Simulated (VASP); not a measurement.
# LaH3 under changes of volume

One of the cells (11.034 Å³/atom); the others are scaled copies at fixed shape and fractional positions:

```
La H
1.0
     0.00000    2.80493    2.80493
     2.80493    0.00000    2.80493
     2.80493    2.80493    0.00000
La H
1 3
Direct
  0.00000 0.00000 0.00000
  0.25000 0.25000 0.25000
  0.75000 0.75000 0.75000
  0.50000 0.50000 0.50000
```

The cell comes from a database or a generator and needn't be the stable form of this composition.

```yaml
Program: VASP 6.6.1
Functional: PBE
Potentials_or_basis: VASP PAW PBE potentials, release 64 (La, H)
Cutoff: 520 eV
k_mesh: 8 × 8 × 8
Occupations: fermi-dirac, width 0.05 eV
Spin: no spin polarisation
```

| volume (Å³/atom) | energy over the lowest point (meV/atom) | pressure (GPa) |
| --- | --- | --- |
| 10.169 | 8.59 | 5.0 |
| 10.385 | ? | ? |
| 10.601 | 0.00 | 1.2 |
| 11.034 | 0.71 | -1.9 |
| 11.250 | 4.02 | -3.2 |
| 11.467 | 9.05 | -4.5 |

What does the run at 10.385 Å³/atom give?

Energy over the lowest point 3.03 meV/atom; pressure 3.0 GPa.

Worked out: A Birch-Murnaghan fit of order 3 (a polynomial in V^(-2/3)) to the other rows has its minimum at 10.78 Å³/atom with B0 = V·E''(V) = 79 GPa and B' = 4.1. It gives 3.01 meV/atom at 10.385 Å³/atom, against the run's 3.03, and -dE/dV = 3.2 GPa, against 3.0.

Energies are extrapolated to zero smearing.

Run times: 6 timed runs behind this (PBE equation of state; inputs of 4 atoms) needed 44 to 56 s of wall time each (median 49 s), on one MPI rank of AMD EPYC 7R43 (Zen 3). Launch command: `mpirun -np 1 vasp_std > vasp.out`. The hosts were shared, so the times are rough.
